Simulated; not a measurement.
The system is CrSBr.

```
CELL_PARAMETERS angstrom
3.54046 0.00000 0.00000
0.00000 4.75547 0.00000
0.00000 0.00000 8.39404
ATOMIC_POSITIONS crystal
Br 0.50000 0.50000 0.33404
Br 0.00000 0.00000 0.66596
Cr 0.00000 0.50000 0.12126
Cr 0.50000 0.00000 0.87874
S 0.00000 0.00000 0.07050
S 0.50000 0.50000 0.92950
```

The cell is a database's computed one.

Base run:

| Property | Result |
| --- | --- |
| Program | unnamed code |
| Functional | PBE |
| Potentials or basis | built-in PAW |
| Cutoff | 420 eV (not typed: the program's choice for these potentials) |
| k mesh | 6 × 5 × 3 |
| Occupations | fermi-dirac, width 0.05 eV |
| Spin | collinear spin, ferromagnetic start |
| Starting moments | [0.0, 0.0, 3.0, 3.0, 0.0, 0.0] μB |
| Hubbard terms | Cr d U = 2 eV |

Its results: band gap on the k mesh 0.71 eV, direct; pressure 1.7 GPa; net moment 6.00 μB per cell; site moments Br -0.03; Cr +2.83; S -0.16 μB; largest force 0.130 eV/Å.

Problem. The run is repeated on the same cell with these changes: hubbard terms from Cr d U = 2 eV to Cr d U = 4 eV. What comes out?

Solution. Band gap on the k mesh 0.56 eV, indirect (least direct gap 0.65 eV); pressure 3.3 GPa; net moment 6.00 μB per cell; site moments Br -0.08; Cr +2.98; S -0.24 μB; largest force 0.277 eV/Å.

Caveats: the magnetic or orbital state may not be the lowest; odd divisions of the mesh miss points on the zone boundary, where band edges often lie, so the gap on the mesh can be too wide; only a ferromagnetic start was run, and an antiferromagnetic order may lie lower in energy.

A k mesh can miss the band edges.

Run times: two timed runs behind this (PBE+U single point; inputs of 6 atoms) needed 17 s of wall time each, on 2 threads of Intel Xeon Platinum 8259CL (Skylake/Cascade Lake). Launch command: `dft run input.yaml --threads 2 --pin off --max-ram 5632MiB --backend cpu --events-out ev --progress --plain --runs-dir out`. The hosts were shared with other jobs. The program was a development build.
